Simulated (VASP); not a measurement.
Something may be wrong with this VASP 6.6.1 calculation of TiS2.

run.py

```python
from ase import Atoms
from ase.calculators.vasp import Vasp
from ase.dft.bandgap import bandgap

atoms = Atoms(
    ['Ti', 'S', 'S'],
    cell=[[3.412, 0.0, 0.0], [-1.706, 2.9548786777, 0.0], [0.0, 0.0, 5.695]],
    scaled_positions=[[0.001633, 0.000913, -0.000585], [0.66969, 0.337258, 0.747934], [0.333574, 0.670735, 0.249345]],
    pbc=True,
)
calc = Vasp(
    directory='calc',
    xc='r2scan',
    pp='PBE',
    setups='recommended',
    prec='Accurate',
    encut=80,
    ediff=1e-06,
    ismear=0,
    sigma=0.05,
    lreal=False,
    lasph=True,
    nelm=97,
    algo='Normal',
    isif=2,
    lwave=False,
    lcharg=False,
    lmixtau=True,
    ivdw=13,
    vdw_s6=1.0,
    vdw_s8=0.6018749,
    vdw_a1=0.51559235,
    vdw_a2=5.77342911,
    kpts=[9, 9, 5],
    gamma=True,
)
atoms.calc = calc

print('energy (eV):', atoms.get_potential_energy())
print('free energy (eV):', atoms.get_potential_energy(force_consistent=True))
print('forces (eV/A):')
print(atoms.get_forces())
print('stress (eV/A^3, Voigt):', atoms.get_stress())
print('Fermi level (eV):', calc.get_fermi_level())
gap, top, bottom = bandgap(calc)
print('band gap (eV):', gap, 'from (spin, k, band)', top, 'to', bottom)
```

Potentials or basis: VASP PAW PBE potentials, release 64 (Ti_sv, S).

Command:

```sh
$ python run.py
```

Output:

```text
energy (eV): 27.70151069
free energy (eV): 27.70151069
forces (eV/A):
[[ 0.09224286 -0.15279835  0.01137714]
 [-0.02643145  0.07560515  0.43780809]
 [-0.06581141  0.0771932  -0.44918523]]
stress (eV/A^3, Voigt): [ 5.39162377e+00  5.39163642e+00  5.37522470e+00  4.00542482e-05
 -4.88594853e-04 -3.01635409e-04]
Fermi level (eV): 6.90513545
[... 2 lines left out ...]
```

OUTCAR:

```text
ENCUT = 80.000000
[... 701 lines left out ...]
  free  energy   TOTEN  =        27.7015106916 eV

  energy  without entropy=       27.7015106916  energy(sigma->0) =       27.70151069
```

Task: How did it end, and where is the flaw?

Result: The run converged. The input holds a flaw that was put in on purpose: cutoff far too low (ENCUT = 80). The program doesn't stop on it, so the numbers can't be trusted though the run ends normally.

Timing: the r2SCAN+D4 single point behind this (3 atoms in its input) took 51 s (wall time) on one MPI rank of Intel Xeon 6975P-C (Granite Rapids). The host was shared with other jobs, which can slow a run.
